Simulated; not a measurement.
# KI under changes of volume

One of the cells (44.091 Å³/atom); the others are scaled copies at fixed shape and fractional positions:

```xyz
2
Lattice="0.0000 3.5328 3.5328 3.5328 0.0000 3.5328 3.5328 3.5328 0.0000" Properties=species:S:1:pos:R:3 pbc="T T T"
I     3.5328    3.5328    3.5328
K     0.0000    0.0000    0.0000
```

- Program: an electronic-structure code
- Functional: r2SCAN
- Potentials or basis: all-electron LAPW, scalar-relativistic
- Cutoff: 116 eV (chosen from the basis error)
- Basis error allowed: 0.001 eV/atom
- k mesh: 7 × 7 × 7
- Occupations: fermi-dirac, width 0.05 eV
- Spin: no spin polarisation

```tsv
volume (Å³/atom)	energy over the lowest point (meV/atom)	pressure (GPa)	gap on the mesh (eV)
41.445	9.69	1.1	4.78
42.327	4.73	0.7	4.72
43.209	1.59	0.4	4.67
44.091	?	?	?
44.973	0.00	-0.1	4.56
45.854	1.19	-0.3	4.51
46.736	3.52	-0.5	4.47
```

Q: What does the run at 44.091 Å³/atom give?

A: Energy over the lowest point 0.07 meV/atom; pressure 0.1 GPa; gap on the mesh 4.61 eV.

Worked out: A Birch-Murnaghan fit of order 3 (a polynomial in V^(-2/3)) to the other rows has its minimum at 44.58 Å³/atom with B0 = V·E''(V) = 12.3 GPa and B' = 5.0. It gives 0.08 meV/atom at 44.091 Å³/atom, against the run's 0.07, and -dE/dV = 0.1 GPa, against 0.1. A straight line through the other rows of the gap, of slope -2.61 eV per unit of ln V (its deformation potential), gives 4.62 eV, against the run's 4.61.

Energies are extrapolated to zero smearing.

Caveats: spin-orbit coupling is left out, which moves the levels of the heavy elements; an odd mesh through Γ misses points on the zone boundary, where band edges often lie.

Timing: 7 timed runs behind this (r2SCAN single point; inputs of 2 atoms) took 3.5 to 3.6 s of wall time each (median 3.6 s), on one thread of Intel Xeon Platinum 8488C (Sapphire Rapids). Launch command: `dft run input.yaml --threads 1 --pin off --max-ram 3072MiB --backend cpu --events-out ev --progress --plain --runs-dir out`. The hosts were shared, and the program was a development build.
